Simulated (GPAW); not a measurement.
Crystal: Hf.

```
CELL_PARAMETERS angstrom
3.19670 0.00000 0.00000
-1.59835 2.76842 0.00000
0.00000 0.00000 5.05780
ATOMIC_POSITIONS crystal
Hf 0.66667 0.33333 0.75000
Hf 0.33333 0.66667 0.25000
```

| Item | Value |
| --- | --- |
| Program | GPAW 26.7.0 |
| Task | relaxation of cell and atoms |
| Functional | PBEsol |
| Dispersion | D3(BJ)+ATM |
| Potentials or basis | PAW data sets generated in the run's folder for this functional |
| Cutoff | 600 eV |
| Basis | pw |
| k mesh | 8 × 8 × 5 |
| Occupations | fermi-dirac, width 0.05 eV |
| Spin | no spin polarisation |

At the start: pressure -6.5 GPa; volume 22.38 Å³/atom.

Where does the relaxation end?

Over 5 steps the energy falls by 26.4 meV/atom and the volume is 21.11 Å³/atom (-5.7 %); space group P6_3/mmc (No. 194, to 0.05 Å).

The path:
| step | energy change (eV) | largest force (eV/Å) | pressure (GPa) | volume (Å³) |
| --- | --- | --- | --- | --- |
| 1 | 0.0000 | 0.0000 | -6.48 | 44.76 |
| 2 | -0.0291 | 0.0000 | -4.49 | 43.90 |
| 3 | -0.0527 | 0.0000 | 0.22 | 42.13 |
| 4 | -0.0528 | 0.0000 | -0.01 | 42.21 |
| 5 | -0.0528 | 0.0000 | -0.02 | 42.22 |

Final structure:
```cif
data_structure
_symmetry_space_group_name_H-M 'P 1'
_symmetry_Int_Tables_number 1
_cell_length_a 3.1351
_cell_length_b 3.1351
_cell_length_c 4.9594
_cell_angle_alpha 90.000
_cell_angle_beta 90.000
_cell_angle_gamma 120.000
_cell_volume 42.22
loop_
_atom_site_label
_atom_site_type_symbol
_atom_site_fract_x
_atom_site_fract_y
_atom_site_fract_z
_atom_site_occupancy
Hf1 Hf 0.66667 0.33333 0.75000 1
Hf2 Hf 0.33333 0.66667 0.25000 1
```

Caveat: the real-space grid changes only in steps as the cell moves; pairwise dispersion overbinds metals, which lowers pressure and volume.

The GPAW run behind this (2 atoms in its input) took 1.8 min of wall time on one thread of Arm Neoverse V1. The host was shared, so the time is rough.
